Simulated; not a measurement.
# NaCuO2 (C2/m): bands and what follows from them, part 2 of 2

Aim: the bands of NaCuO2 (C2/m) near the Fermi level, with what follows from them: effective masses and transport coefficients.

DFT LDA, scalar-relativistic, plane waves, PAW.

**6. States of the whole zone by energy, transport at constant relaxation time**

Contents of input.yaml:

```yaml
crystal:
  lattice:
    - [3.2585336771, -1.3594526741, -0.0886219723]
    - [3.2585336771, 1.3594526741, -0.0886219723]
    - [-3.3480090451, 0.0, 5.2603936816]
  atoms:
    - { symbol: Na, position: [0.5, 0.5, 0.5] }
    - { symbol: Cu, position: [0.0, 0.0, 0.0] }
    - { symbol: O, position: [0.6503115881, 0.6503115881, 0.2298558475] }
    - { symbol: O, position: [0.3496884119, 0.3496884119, 0.7701441525] }
basis:
  ecutwfc: 420
  ecutrho_ratio: 4
kpoints:
  mp_grid: { grid: [14, 14, 6] }
hamiltonian:
  xc: lda
scf:
  occupations: { method: gaussian, width: 0.05 }
output:
  forces: true
  stress: true
  eigenvalues: true
  states_by_energy: { minimum_broadening: 0.05 }
```

Run with:

```
$ dft run input.yaml --threads 4 --pin off --max-ram 9216MiB --backend cpu --events-out ev --progress --plain --runs-dir out
```

The log of the run:

```text
Warning: RAYON_NUM_THREADS=4 ignored (pool sized by the plan → 4); use --threads N
Engine: dft, x86_64-unknown-linux-gnu
Pseudopotentials: kind: paw
Pseudopotential: Na, paw, valence charge 9, recommended cutoff 420 eV (normal), Na.paw
Pseudopotential: Cu, paw, valence charge 19, recommended cutoff 420 eV (normal), Cu.paw
Pseudopotential: O, paw, valence charge 6, recommended cutoff 420 eV (normal), O.paw
Functional definition: SPW92
  exchange = slater_x
  correlation = pw_c
Crystal: 4 atoms, lattice volume = 45.798 Å³
Basis set: ecut = 420 eV, 885 PW (Γ)
Bands: 24, of which v1, the nominal top of the filled ones, is band 20 counted from 1 (19 counted from 0)
Symmetry: 4 space group operations
Space group: C2/m (ITA 12), of the structure as read, at distance tolerance 3.6e-5 Å
k-points: 324 of 1176
Non-local potential: Na, projectors of the file, l = 0: 3, l = 1: 2, l = 2: 1
Non-local potential: Cu, projectors of the file, l = 0: 3, l = 1: 2, l = 2: 3, l = 3: 1
Non-local potential: O, projectors of the file, l = 0: 2, l = 1: 2, l = 2: 1
PAW form: soft (Blöchl's): semilocal exchange-correlation on the pseudo side does not see the compensation charge
PAW frozen core: Na, regenerated for the run's functional, and the local potential with it (the file was generated under x = pbe(κ = 0.804, μ = 0.2195149727645171), c = pbe(β = 0.06672455060314922))
PAW frozen core: Cu, regenerated for the run's functional, and the local potential with it (the file was generated under x = pbe(κ = 0.804, μ = 0.2195149727645171), c = pbe(β = 0.06672455060314922))
PAW frozen core: O, regenerated for the run's functional, and the local potential with it (the file was generated under x = pbe(κ = 0.804, μ = 0.2195149727645171), c = pbe(β = 0.06672455060314922))
PAW one-centre angular grid: Na, 110 points (default); XC on 64 Gauss nodes
PAW one-centre angular grid: Cu, 590 points (default); XC on 64 Gauss nodes
PAW one-centre angular grid: O, 110 points (default); XC on 64 Gauss nodes
Initial density: superposition of atomic densities (neutral atoms: chi_scale 0, normalization atom), corrected by the library's trained network
Initial wavefunctions: pseudopotential atomic-orbital guess
Functional: x = slater, c = lda
SCF iter   1: F=—  HF=-9131.908188 eV  |F-HF|=—  |Δ(HF+E_count)|=         —  Δρ=1.95e-2  dr2=1.30e-1  ethr=1.77e-3  ⟨swp⟩=5.9  Hψ=32407  notcnv=0
preconditioner: auto → Resta (q_TF=auto, 2.667 Å⁻¹)  ε∞=5.0  [insulator: Δε(μ)=0.454 eV  Ē_g=15.103 eV  σ=0.050 eV  W_gap=1.00  n_scr=18 (ndim 8)  ℏωp=30.1 eV  f_vac=0.094  D(μ)=0.00/eV (n_scr^D=0)  ε∞_Penn≈5.0]
SCF iter   2: F=—  HF=-9131.865941 eV  |F-HF|=—  |Δ(HF+E_count)|=   4.22e-2  Δρ=4.80e-3  dr2=7.36e-3  ethr=3.26e-4  ⟨swp⟩=2.0  Hψ=14855  notcnv=0
SCF iter   3: F=—  HF=-9131.865617 eV  |F-HF|=—  |Δ(HF+E_count)|=   3.24e-4  Δρ=6.95e-3  dr2=1.42e-2  ethr=1.84e-5  ⟨swp⟩=2.0  Hψ=15280  notcnv=0
SCF iter   4: F=—  HF=-9131.863429 eV  |F-HF|=—  |Δ(HF+E_count)|=   2.19e-3  Δρ=1.86e-3  dr2=1.30e-3  ethr=1.84e-5  ⟨swp⟩=2.0  Hψ=11932  notcnv=0
SCF iter   5: F=—  HF=-9131.863064 eV  |F-HF|=—  |Δ(HF+E_count)|=   3.65e-4  Δρ=6.04e-4  dr2=1.46e-4  ethr=3.26e-6  ⟨swp⟩=2.3  Hψ=11188  notcnv=0
SCF iter   6: F=—  HF=-9131.863047 eV  |F-HF|=—  |Δ(HF+E_count)|=   1.65e-5  Δρ=2.60e-4  dr2=2.29e-5  ethr=3.66e-7  ⟨swp⟩=2.2  Hψ=11032  notcnv=0
SCF iter   7: F=—  HF=-9131.863052 eV  |F-HF|=—  |Δ(HF+E_count)|=   4.85e-6  Δρ=5.47e-5  dr2=1.23e-6  ethr=5.73e-8  ⟨swp⟩=2.3  Hψ=11159  notcnv=0
SCF iter   8: F=—  HF=-9131.863052 eV  |F-HF|=—  |Δ(HF+E_count)|=   9.22e-9  Δρ=3.20e-5  dr2=3.98e-7  ethr=3.09e-9  ⟨swp⟩=1.0  Hψ=7776  notcnv=0
SCF iter   9: F=-9131.863052 eV  HF=-9131.863052 eV  |F-HF|=5.34e-9  |Δ(HF+E_count)|=   6.72e-8  Δρ=5.91e-6  dr2=1.20e-8  ethr=2.50e-10  ⟨swp⟩=3.0  Hψ=28851  notcnv=0
SCF 1 converged in 9 iterations: F = -9131.863052 eV  dr2 = 1.20e-8
NSCF: frozen V_eff on 8 k-points
SCF converged after 9 iterations
Free energy (F): -9131.863052 eV
Harris-Foulkes:  -9131.863052 eV  (|F-HF|=5.34e-9)
Internal energy: -9131.863052 eV  (E = F + TS)
E sigma→0 (E₀):  -9131.863052 eV
Fermi energy:    6.734947 eV
--- Per-component energies (eV) ---
  E_band       = -738.622598
  E_kinetic    = 765.291728
  E_local      = -7337.929896  (includes V_loc(G=0)·N_el)
  E_nonlocal   = 599.879807
  E_hartree    = 3063.881834
  E_xc         = -272.368680
  E_vxc        = -351.823970  (∫ρ·V_xc dr)
  E_paw        = -2119.143801  (= ΣΔE_a)
  E_vpaw       = -541.799688  (= ΣTr[D̂ρ^β])
  E_aug_tail   = 0.005034  (compensation charges beyond the density's cutoff)
  E_ewald      = -3832.263470
  E_core_change = 0.784393  (= ΣΔE_core)
  E_smearing   = -0.000000  (= −TS)
  E_closure    = -0.000000  (closes the sum)
  Σ components = -9131.863052   (vs F -9131.863052, Δ=0.00e0)
--- Forces (eV/Å), atoms counted from 1 ---
  atom   1  Na     0.00000000     0.00000000     0.00000000
  atom   2  Cu     0.00000000     0.00000000     0.00000000
  atom   3  O      0.01741155     0.00000000    -0.00642730
  atom   4  O     -0.01741155     0.00000000     0.00642730
  max |Σ_I F_I| component: 3.47e-18 eV/Å
--- Stress (GPa, compression-positive) ---
       -3.018271       0.000000      -0.105476
        0.000000      -3.133736       0.000000
       -0.105468       0.000000      -2.984085
  P = ⅓ Tr σ = -3.0454 GPa (-30.454 kbar)
--- Band table (eV; the first three rows and the last of 324) ---
  k-point 0: bands = ["-105.7087", "-63.8672", "-63.8293", "-62.7654", "-42.4738", "-15.0547", "-14.9345", "-14.8776", "-11.6973", "-10.0685", "0.1339", "0.8059", "2.8783", "3.6718", "4.0982", "4.4702", "4.5443", "4.9311", "5.4848", "6.4472", "8.4214", "10.3967", "14.6202", "16.2801"]
  k-point 1: bands = ["-105.7087", "-63.8672", "-63.8293", "-62.7653", "-42.4738", "-15.0595", "-14.9346", "-14.8776", "-11.6438", "-10.1372", "0.2737", "0.8111", "2.8850", "3.6753", "4.0982", "4.4137", "4.5289", "4.9065", "5.2625", "6.4676", "8.4492", "10.6745", "14.1028", "16.8732"]
  k-point 2: bands = ["-105.7087", "-63.8672", "-63.8293", "-62.7654", "-42.4738", "-15.0691", "-14.9346", "-14.8776", "-11.5210", "-10.2899", "0.5900", "0.8217", "2.9025", "3.6898", "4.0983", "4.1597", "4.4967", "4.8577", "4.9595", "6.4978", "8.5040", "11.3115", "13.2704", "17.8051"]
  k-point 323: bands = ["-105.7087", "-63.8673", "-63.8293", "-62.7664", "-42.4700", "-15.1057", "-14.9803", "-14.8838", "-11.3647", "-10.0686", "0.4132", "0.7874", "2.2692", "2.3125", "4.0692", "4.1859", "4.8230", "5.2711", "5.3507", "6.1257", "8.4040", "12.8368", "14.8365", "15.2316"]
```

Run time: 4.7 min. Hardware: 4 threads of Intel Xeon Platinum 8559C (Emerald Rapids), shared host; peak memory 1.3 GiB.

In short: volume 11.450 Å³/atom, pressure -3.05 GPa, gap on the mesh 0.45 eV.

A script then sums the file of states by energy over Fermi windows, for rigid-band transport at a constant relaxation time τ. Negative carriers are holes, and the chemical potential counts from the run's Fermi level:

```
T (K)  electrons added (10¹⁹ cm⁻³)  chemical potential (eV)  σ/τ xx (10²⁰/Ω m s)  Seebeck xx (μV/K)  Seebeck zz (μV/K)  Lorenz xx (10⁻⁸ V²/K²)
  600                            1                    0.092             0.000853                -98               -442                   26.27
  600                           -1                    0.028             0.000978                408               -498                   20.21
  600                           10                    0.201              0.00426               -230               -283                    2.11
  600                          -10                   -0.075              0.00567                441                 85                    1.73
  600                          100                    0.377               0.0258                -66               -125                    1.46
  600                         -100                   -0.200               0.0538                250                199                    1.21
  900                            1                    0.092              0.00484                168               -367                   18.09
  900                           -1                    0.079              0.00503                216               -377                   16.88
  900                           10                    0.145              0.00522                -32               -319                   14.97
  900                          -10                    0.028               0.0072                343               -402                    8.85
  900                          100                    0.344               0.0205                -91               -165                    1.54
  900                         -100                   -0.137               0.0469                274                 16                    1.15
```

**7. Results**

What follows sums up all 2 parts.

| quantity | value |
| --- | --- |
| mass at the valence edge, x y z | 1.76 2.80 12.33 |
| mass at the conduction edge, x y z | 3.05 0.42 0.65 |
| largest S²σ/τ along x | at 900 K with 100 × 10¹⁹ cm⁻³ holes, S = 274 μV/K |

In words: Electrons are lighter than the top holes: the harmonic means over x, y and z are 0.71 and 2.98. Among the cases computed, S²σ/τ along x is largest at 900 K for hole doping of 100 × 10¹⁹ cm⁻³. That is the edge of the range tried, not a located peak. The gap is the Kohn–Sham one, unshifted (where it is too small, thermally excited carriers are overstated).
